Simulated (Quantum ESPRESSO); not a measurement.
The system is HgS.

```
Hg S
1.0
     0.00000    2.79076    2.79076
     2.79076    0.00000    2.79076
     2.79076    2.79076    0.00000
Hg S
1 1
Direct
  0.00000 0.00000 0.00000
  0.50000 0.50000 0.50000
```

Measurements of this composition are mostly on another form, of space group No. 152.

Base run:

```yaml
Program: Quantum ESPRESSO 7.5
Functional: AM05
Potentials_or_basis: PseudoDojo 0.4.1 SR PBE standard
Cutoff: 898 eV
Density_cutoff: 3592 eV
k_mesh: 8 × 8 × 8
Occupations: fermi-dirac, width 0.05 eV
Spin: no spin polarisation
```

Its results: band gap on the k mesh none (metal or under the smearing width); pressure -4.4 GPa.

Question: The run is repeated on the same cell with these changes: functional from AM05 to LDA; potentials or basis from PseudoDojo 0.4.1 SR PBE standard to GBRV 1.5 LDA; cutoff from 898 eV to 612 eV; density cutoff from 3592 eV to 4898 eV; valence electrons from 26 to 18. What comes out?

Answer: Band gap on the k mesh none (metal or under the smearing width); pressure -7.0 GPa.

Caveats: spin-orbit coupling is left out, which moves the levels of the heavy elements; the potentials were made for another functional, which shifts forces and pressure (some runs); some levels on the path didn't converge (some runs).

Wall time of the runs with 2 atoms in the input: LDA band structure, 29 s; AM05 band structure, 49 s. They ran on one thread of Arm Neoverse V2. This isn't a like-for-like benchmark. The hosts were shared with other jobs.
